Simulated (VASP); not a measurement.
# Na3VH6O7 (R3) in VASP: a series of runs

The runs below take Na3VH6O7 through electric field gradients, with PBE, r2SCAN.

Everything below comes from runs of VASP 6.6.1. Logs are shortened: lines on timing, memory, paths and dates and some standing lists are left out, and cuts for length are marked.

## (1) Starting point

It takes space group R3 (No. 146, trigonal). Conventional cell: a = 8.562 Å, b = 8.562 Å, c = 7.819 Å, α = 90.00°, β = 90.00°, γ = 120.00°. Na (site symmetry 1) is surrounded by 6 O at 2.33 to 2.65 Å. Around V (site symmetry 3) lie 4 O at 1.73 to 1.76 Å. H (site symmetry 1) has 1 O at 1.01 Å as nearest neighbours. Around H (site symmetry 1) lie 1 O at 1.00 Å. Around O (site symmetry 3) lie 1 V at 1.73 Å. Around O (site symmetry 1) lie 2 H at 1.72 to 1.79 Å and 1 V at 1.76 Å. Around O (site symmetry 1) lie 2 H at 1.00 to 1.01 Å.

The cell comes from a database or a generator and needn't be the stable form of this composition.

## (2) Electric field gradients, PBE

INCAR

```
  PREC = Accurate
  ENCUT = 520
  EDIFF = 1E-8
  ISMEAR = -1
  SIGMA = 0.02
  LREAL = Auto
  LASPH = True
  NELM = 100
  ALGO = Fast
  ISIF = 2
  LWAVE = False
  LCHARG = False
  GGA = PE
  LEFG = True
  NBANDS = 55
```

KPOINTS

```
regular mesh
0
Gamma
  5 5 5
```

POSCAR

```
Na3VH6O7
1.0
    4.2812197557      2.4717633784      2.6064914673
   -4.2812197557      2.4717633784      2.6064914673
    0.0000000000     -4.9435267568      2.6064914673
Na V H O
3 1 6 7
Direct
    0.6243150000      0.1773520000      0.4285770000
    0.4285770000      0.6243150000      0.1773520000
    0.1773520000      0.4285770000      0.6243150000
    0.9973840000      0.9973840000      0.9973840000
    0.8836250000      0.7508920000      0.5111380000
    0.5111380000      0.8836250000      0.7508920000
    0.7508920000      0.5111380000      0.8836250000
    0.9234610000      0.6077530000      0.2561160000
    0.2561160000      0.9234610000      0.6077530000
    0.6077530000      0.2561160000      0.9234610000
    0.2182730000      0.2182730000      0.2182730000
    0.9997860000      0.0437760000      0.6937090000
    0.6937090000      0.9997860000      0.0437760000
    0.0437760000      0.6937090000      0.9997860000
    0.8395120000      0.5822090000      0.3970420000
    0.3970420000      0.8395120000      0.5822090000
    0.5822090000      0.3970420000      0.8395120000
```

Potentials or basis: VASP PAW PBE potentials, release 64 (Na_pv, V_sv, H, O).

Command:

```bash
> cat potpaw_PBE.64/Na_pv/POTCAR potpaw_PBE.64/V_sv/POTCAR potpaw_PBE.64/H/POTCAR potpaw_PBE.64/O/POTCAR > POTCAR
> mpirun -np 1 vasp_std > vasp.out
```

OUTCAR:

```text
PREC = Accurate
   ENCUT = 520
   EDIFF = 1E-8
   ISMEAR = -1
   LREAL = Auto
   LASPH = True
   NELM = 100
   ISIF = 2
   GGA = PE

 ion  position               nearest neighbor table
   1  0.624  0.177  0.429-  13 2.33
   2  0.429  0.624  0.177-  14 2.33
   3  0.177  0.429  0.624-  12 2.33
   4  0.997  0.997  0.997-  11 1.73  12 1.76  13 1.76  14 1.76
   5  0.884  0.751  0.511-  15 1.01
   6  0.511  0.884  0.751-  16 1.01
   7  0.751  0.511  0.884-  17 1.01
   8  0.923  0.608  0.256-  15 1.00
   9  0.256  0.923  0.608-  16 1.00
  10  0.608  0.256  0.923-  17 1.00
  11  0.218  0.218  0.218-   4 1.73
  12  1.000  0.044  0.694-   4 1.76   3 2.33
  13  0.694  1.000  0.044-   4 1.76   1 2.33
  14  0.044  0.694  1.000-   4 1.76   2 2.33
  15  0.840  0.582  0.397-   8 1.00   5 1.01
  16  0.397  0.840  0.582-   9 1.00   6 1.01
  17  0.582  0.397  0.840-  10 1.00   7 1.01

  LATTYP: Found a trigonal (rhomboedric) cell.
 ALAT       =     5.5885825184
 COS(alpha) =    -0.1737124234

  Lattice vectors:

 A1 = (   4.2812197557,   2.4717633784,   2.6064914673)
 A2 = (  -4.2812197557,   2.4717633784,   2.6064914673)
 A3 = (   0.0000000000,  -4.9435267568,   2.6064914673)

Analysis of symmetry for initial positions (statically):
=====================================================================
 Subroutine PRICEL returns:
 Original cell was already a primitive cell.

 Routine SETGRP: Setting up the symmetry group for a
 trigonal (rhombohedral) supercell.

 Subroutine GETGRP returns: Found  3 space group operations
 (whereof  3 operations were pure point group operations)
 out of a pool of 12 trial point group operations.

The static configuration has the point symmetry C_3 .

Analysis of symmetry for dynamics (positions and initial velocities):
=====================================================================
 Subroutine PRICEL returns:
 Original cell was already a primitive cell.

 Routine SETGRP: Setting up the symmetry group for a
 trigonal (rhombohedral) supercell.

 Subroutine GETGRP returns: Found  3 space group operations
 (whereof  3 operations were pure point group operations)
 out of a pool of 12 trial point group operations.

The dynamic configuration has the point symmetry C_3 .

 Subroutine INISYM returns: Found  3 space group operations
 (whereof  3 operations are pure point group operations),
 and found     1 'primitive' translations

----------------------------------------------------------------------------------------

                                     Primitive cell

  volume of cell :     165.4939

  direct lattice vectors                    reciprocal lattice vectors
     4.281219756  2.471763378  2.606491467     0.116789146  0.067428245  0.127885833
    -4.281219756  2.471763378  2.606491467    -0.116789146  0.067428245  0.127885833
     0.000000000 -4.943526757  2.606491467     0.000000000 -0.134856490  0.127885833

  length of vectors
     5.588582518  5.588582518  5.588582518     0.185852251  0.185852251  0.185852251

  position of ions in fractional coordinates (direct lattice)
     0.624315000  0.177352000  0.428577000
     0.428577000  0.624315000  0.177352000
     0.177352000  0.428577000  0.624315000
     0.997384000  0.997384000  0.997384000
     0.883625000  0.750892000  0.511138000
     0.511138000  0.883625000  0.750892000
[... 9 lines left out ...]
     0.397042000  0.839512000  0.582209000
     0.582209000  0.397042000  0.839512000

  ion indices of the primitive-cell ions
   primitive index   ion index
                 1           1
                 2           2
                 3           3
                 4           4
                 5           5
                 6           6
[... 9 lines left out ...]
                16          16
                17          17

[... 75 lines left out ...]
   ISIF   =      2    stress and relaxation
   ISYM   =      2    0-nonsym 1-usesym 2-fastsym
   POTIM  = 0.5000    time-step for ionic-motion
   TEBEG  =    0.0;   TEEND  =   0.0 temperature during run
   PSTRESS=    0.0 pullay stress
   NELECT =      82.0000    total number of electrons
   NUPDOWN=      -1.0000    fix difference up-down
   EMIN   =  10.00;   EMAX   =-10.00  energy-range for DOS
   EFERMI =   0.00;   METHOD = LEGACY
   ISMEAR =    -1;   SIGMA  =   0.02  broadening in eV -4-tet -1-fermi 0-gaus
   EFERMI_NEDOS =   21; number of points for ismear=-14 and -15
   IALGO  =     68    algorithm
   IMIX   =      4    mixing-type and parameters
     AMIX     =   0.40;   BMIX     =  1.00
     AMIX_MAG =   1.60;   BMIX_MAG =  1.00
  volume/ion in A,a.u.               =       9.73        65.69
  Fermi-wavevector in a.u.,A,eV,Ry     =   1.295444  2.448035 22.832975  1.678176
  Thomas-Fermi vector in A             =   2.426964
   LORBIT       =      0    0 simple, 1 ext, 2 COOP (PROOUT), +10 PAW based schemes
   GGA     = PE    functional components
   LHFCALC =     F    Hartree Fock is set to
   AEXX    =    0.0000 exact exchange contribution
   IVDW    =     0    specifies the selected vdW correction
   LEPSILON=     F    determine dielectric tensor
   LRPA    =     F    only Hartree local field effects (RPA)
 non-spin polarized calculation
 RMM-DIIS sequential band-by-band and
  energy-cutoff  :      520.00
  volume of cell :      165.49
 maximum number of plane-waves:      4479
 NGX is ok and might be reduce to    42
   NGX = 21   NGY = 21   NGZ = 21

 number of electron      81.9999984 magnetization

 Free energy of the ion-electron system (eV)
  ---------------------------------------------------
  ext. energy  EPLUGINS =         0.00000000
  ---------------------------------------------------
  free energy    TOTEN  =       -94.67167944 eV

  energy without entropy =      -94.67167944  energy(sigma->0) =      -94.67167944

 E-fermi :   0.4902     XC(G=0):  -9.1635

 val. band max:       -0.1668291507   @ k =   0.4000   0.4000   0.0000
 cond. band min:       3.6143785009   @ k =  -0.4000   0.4000   0.4000
 fundamental gap:      3.7812076517
 Fermi energy:         0.4902308522

 k-point     1 :       0.0000    0.0000    0.0000
  band No.  band energies     occupation
      1     -63.4258      2.00000
      2     -37.3420      2.00000
      3     -37.3420      2.00000
      4     -37.3356      2.00000
      5     -21.0954      2.00000
      6     -21.0954      2.00000
[... 1277 lines left out ...]
     52       9.1729      0.00000
     53       9.6673      0.00000
 [bands above 53 left out]

------------------------ aborting loop because EDIFF is reached ----------------------------------------

  FORCE on cell =-STRESS in cart. coord.  units (eV):
  Direction    XX          YY          ZZ          XY          YZ          ZX
  --------------------------------------------------------------------------------------
  -------------------------------------------------------------------------------------
  Total       -1.0167214     -1.0167214     -1.0320623     -0.0000004      0.0000000     -0.0000000
  in kB       -9.8430701     -9.8430701     -9.9915886     -0.0000037      0.0000000     -0.0000000
  external PRESSURE =      -9.8925763 kB  Pullay stress =       0.0000000 kB

 VOLUME and BASIS-vectors are now :
 -----------------------------------------------------------------------------
  energy-cutoff  :      520.00
  volume of cell :      165.49
      direct lattice vectors                 reciprocal lattice vectors
     4.281219756  2.471763378  2.606491467     0.116789146  0.067428245  0.127885833
    -4.281219756  2.471763378  2.606491467    -0.116789146  0.067428245  0.127885833
     0.000000000 -4.943526757  2.606491467     0.000000000 -0.134856490  0.127885833

 POSITION                                       TOTAL-FORCE (eV/Angst)
 -----------------------------------------------------------------------------------
      1.91355     -0.13715      3.20662        -0.042627      0.016059      0.003961
     -0.83800      1.72576      3.20662         0.007406     -0.044945      0.003961
     -1.07555     -1.58860      3.20662         0.035221      0.028887      0.003961
      0.00000      0.00000      7.79902        -0.000000      0.000000     -0.078232
      0.56826      1.51331      5.59263        -0.002181      0.018596      0.042795
     -1.59470     -0.26453      5.59263        -0.015014     -0.011186      0.042795
[... 9 lines left out ...]
     -1.89431      0.17830      4.74059        -0.052906     -0.011135     -0.050029
      0.79274     -1.72967      4.74059         0.036096     -0.040250     -0.050029
 -----------------------------------------------------------------------------------
    total drift:                                0.000000     -0.000000      0.000987

  FREE ENERGIE OF THE ION-ELECTRON SYSTEM (eV)
  ---------------------------------------------------
  free  energy   TOTEN  =       -94.6716794445 eV

  energy  without entropy=      -94.6716794445  energy(sigma->0) =      -94.67167944

 Electric field gradients (V/A^2)
---------------------------------------------------------------------
 ion       V_xx      V_yy      V_zz      V_xy      V_xz      V_yz
---------------------------------------------------------------------
   1       4.208    -5.748     1.540    -2.218     2.074     3.664
   2      -5.180     3.640     1.540    -3.202    -4.210    -0.036
   3      -1.338    -0.202     1.540     5.420     2.136    -3.628
   4      14.815    14.815   -29.629     0.000     0.000    -0.000
   5      -2.914   -12.087    15.001     2.186   -19.260    -2.161
   6      -7.901    -7.100    15.001    -5.065    11.502   -15.599
[... 9 lines left out ...]
  16      68.095   -74.169     6.075    19.708    64.792   -61.082
  17     -21.536    15.461     6.075   -71.456    20.503    86.653
---------------------------------------------------------------------

 Electric field gradients after diagonalization (V/A^2)
 (convention: |V_zz| > |V_xx| > |V_yy|)
----------------------------------------------------------------------
 ion       V_xx      V_yy      V_zz     asymmetry (V_yy - V_xx)/ V_zz
----------------------------------------------------------------------
   1       5.345     2.598    -7.943       0.346
   2       5.345     2.598    -7.943       0.346
   3       5.345     2.598    -7.943       0.346
   4      14.815    14.815   -29.629       0.000
   5     -15.350   -12.162    27.512       0.116
   6     -15.350   -12.162    27.512       0.116
[... 9 lines left out ...]
  16     110.512     9.900  -120.412       0.836
  17     110.512     9.900  -120.412       0.836
----------------------------------------------------------------------

           NMR quadrupolar parameters

 Cq : quadrupolar parameter    Cq=e*Q*V_zz/h
 eta: asymmetry parameters     (V_yy - V_xx)/ V_zz
 Q  : nuclear electric quadrupole moment in mb (millibarn)
----------------------------------------------------------------------
 ion       Cq(MHz)       eta       Q (mb)
----------------------------------------------------------------------
   1      -0.019       0.346       1.000
   2      -0.019       0.346       1.000
   3      -0.019       0.346       1.000
   4      -0.072       0.000       1.000
   5       0.067       0.116       1.000
   6       0.067       0.116       1.000
[... 9 lines left out ...]
  16      -0.291       0.836       1.000
  17      -0.291       0.836       1.000
----------------------------------------------------------------------
```

It took 5.8 min on 1 thread of Intel Xeon Platinum 8488C (Sapphire Rapids), shared host; peak memory 0.32 GiB.

Results:

```
Free energy            : -94.6717 eV
Pressure               : -1.0 GPa
Largest force          : 0.657 eV/Å
Band gap on the k mesh : 3.78 eV, indirect (least direct gap 3.79 eV)
```

Forces in eV/Å, atoms in the order of the input:
```
Na  -0.043  0.016  0.004
Na   0.007 -0.045  0.004
Na   0.035  0.029  0.004
V    0.000  0.000 -0.078
H   -0.002  0.019  0.043
H   -0.015 -0.011  0.043
H    0.017 -0.007  0.043
H   -0.071 -0.038  0.021
H    0.069 -0.042  0.021
H    0.002  0.081  0.021
O    0.000  0.000 -0.657
O    0.096 -0.520  0.228
O    0.403  0.343  0.228
O   -0.499  0.177  0.228
O    0.017  0.051 -0.050
O   -0.053 -0.011 -0.050
O    0.036 -0.040 -0.050
```

Electric field gradients, principal values (V/Å²):
| atom | Vxx | Vyy | Vzz |
| --- | --- | --- | --- |
| 1 Na | 2.598 | 5.345 | -7.943 |
| 2 Na | 2.598 | 5.345 | -7.943 |
| 3 Na | 2.598 | 5.345 | -7.943 |
| 4 V | 14.815 | 14.815 | -29.629 |
| 5 H | -12.162 | -15.350 | 27.512 |
| 6 H | -12.162 | -15.350 | 27.512 |
| 7 H | -12.162 | -15.350 | 27.512 |
| 8 H | -12.909 | -16.105 | 29.014 |
| 9 H | -12.909 | -16.105 | 29.014 |
| 10 H | -12.909 | -16.105 | 29.014 |
| 11 O | -6.979 | -6.979 | 13.958 |
| 12 O | -0.595 | -14.978 | 15.572 |
| 13 O | -0.595 | -14.978 | 15.572 |
| 14 O | -0.595 | -14.978 | 15.572 |
| 15 O | 9.900 | 110.512 | -120.412 |
| 16 O | 9.900 | 110.512 | -120.412 |
| 17 O | 9.900 | 110.512 | -120.412 |

Caveat: an odd mesh through Γ misses points on the zone boundary, where band edges often lie.

[end of part 1 of 2]
